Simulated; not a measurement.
SnO2 — ¹¹⁹Sn Mössbauer parameters

Cell: a computed structure from the Materials Project (it need not be an observed phase), taken as it stands.

```cif
data_SnO2
_symmetry_space_group_name_H-M 'Pnnm'
_symmetry_Int_Tables_number 58
_cell_length_a 4.7880
_cell_length_b 4.8666
_cell_length_c 3.2409
_cell_angle_alpha 90.000
_cell_angle_beta 90.000
_cell_angle_gamma 90.000
loop_
_atom_site_label
_atom_site_type_symbol
_atom_site_symmetry_multiplicity
_atom_site_Wyckoff_symbol
_atom_site_fract_x
_atom_site_fract_y
_atom_site_fract_z
Sn Sn 2 a 0.5000 0.5000 0.5000
O O 4 g 0.2919 0.3210 0.0000
```

One atom of each set is listed.

The numbers come from a DFT calculation (PBE, plane waves and PAW, scalar-relativistic, 420 eV cutoff, Γ-centred 7×7×10 k-points, Fermi–Dirac smearing 0.01 eV).

Isomer shifts (against SnO₂) follow from the electron density at the nucleus, δ = α(ρ − ρ₀), with α = 0.099 mm s⁻¹ a₀³ and ρ₀ = 183191.44 a₀⁻³ from a line fitted to 8 measured compounds at this level of theory (rms miss 0.12 mm/s). ΔE_Q = ½eQV_zz(1 + η²/3)^½ with Q = -0.132 b for the 23.9 keV state.

Q: What would the ¹¹⁹Sn spectrum's parameters be?

A: 

| site | atoms | first shell | ρ − ρ₀ (a₀⁻³) | δ (mm/s) | ΔE_Q (mm/s) | η |
| --- | --- | --- | --- | --- | --- | --- |
| Sn | 2 | 6 O at 2.09–2.10 Å | 0.7 | 0.07 | 0.47 | 0.85 |

The shift of Sn is typical of Sn(IV) in an ionic setting.

Without spin–orbit coupling (the program notes it for Sn) the gradients can shift by some per cent, and by up to a factor of two, as the program warns.

Timing: the run behind this (6 atoms in its input) took 33 s (wall time) on one thread of Arm Neoverse N1, with a peak memory of 0.48 GiB. Command: `dft run input.yaml --threads 1 --pin off --max-ram 3072MiB --backend cpu --events-out ev --progress --plain --runs-dir out`. The host was shared, so the time is rough. The program was a development build.
